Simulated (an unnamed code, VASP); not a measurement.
One calculation of CuCl, two programs

File INCAR:

```
SYSTEM = CuCl
ALGO = Normal
EDIFF = 1E-7
ENCUT = 520
GGA = PE
ISIF = 2
ISMEAR = -1
LASPH = .True.
LCHARG = .False.
LREAL = .False.
LWAVE = .False.
NBANDS = 26
NELM = 60
PREC = Accurate
SIGMA = 0.05
```

Contents of KPOINTS:

```
k-points
0
Gamma
  8 8 4
  0 0 0
```

Contents of POSCAR:

```
CuCl
1.0
    3.9100000000      0.0000000000      0.0000000000
   -1.9550000000      3.3861593288      0.0000000000
    0.0000000000      0.0000000000      6.4200000000
Cu Cl
2 2
Direct
    0.6643930000      0.3347560000      0.5018240000
    0.3487260000      0.6709090000     -0.0022210000
    0.6772260000      0.3477820000      0.8971440000
    0.3238630000      0.6665270000      0.3818870000
```

input.yaml

```yaml
crystal:
  lattice:
    - [3.91, 0.0, 0.0]
    - [-1.955, 3.3861593288, 0.0]
    - [0.0, 0.0, 6.42]
  atoms:
    - { symbol: Cu, position: [0.664393, 0.334756, 0.501824] }
    - { symbol: Cu, position: [0.348726, 0.670909, -0.002221] }
    - { symbol: Cl, position: [0.677226, 0.347782, 0.897144] }
    - { symbol: Cl, position: [0.323863, 0.666527, 0.381887] }
hamiltonian:
  xc: pbe
  pseudopotentials: { kind: paw }
kpoints:
  mp_grid: { grid: [8, 8, 4] }
scf:
  occupations: { method: fermi_dirac, width: 0.05 }
output:
  forces: true
  stress: true
  eigenvalues: true
```

Change from the starting cell: atoms moved at random, drawn with an rms of 0.05 Å.

Alike in both runs: task single point; functional PBE; k mesh 8 × 8 × 4; occupations fermi-dirac, width 0.05 eV; no spin polarisation.

|  | VASP | unnamed code |
| --- | --- | --- |
| version | VASP 6.6.1 | unnamed code |
| potentials or method | VASP PAW PBE potentials, release 64 (Cu, Cl) | unnamed-code PAW |
| plane-wave cutoff (eV) | 520 | 420 |
| valence electrons in the cell | 36 | 52 |

```tsv
	VASP	unnamed code	unnamed code less VASP
gap on the k mesh at the Fermi level (eV)	0.46	0.46	-0.003
least direct gap on the mesh (eV)	0.46	0.46	-0.003
pressure (GPa)	-2.2	-2.3	-0.04
largest component of the traceless stress (GPa)	0.44	0.42	-0.022
rms of the force components (eV/Å)	0.111	0.109	-0.0016
```

Atom by atom the forces differ by 0.003 eV/Å (rms over components). The two sets of potentials don't hold the same shells in valence.

Run times:

|  | VASP | unnamed code |
| --- | --- | --- |
| wall time | not given | 21 s |
| run on | 1 core | 2 threads |
| processor | Intel Xeon Platinum 8375C (Ice Lake) | Intel Xeon at 2.7 GHz |
| launch command | `mpirun -np 1 vasp_std > vasp.out` | `dft run input.yaml --threads 2 --pin off --max-ram 5120MiB --backend cpu --events-out ev --progress --plain --runs-dir out` |

Each time is that of a single run on a host shared with other jobs, which can slow it. A run may also have computed things that aren't shown. The unnamed code was a development build. These times show the scale of the cost.
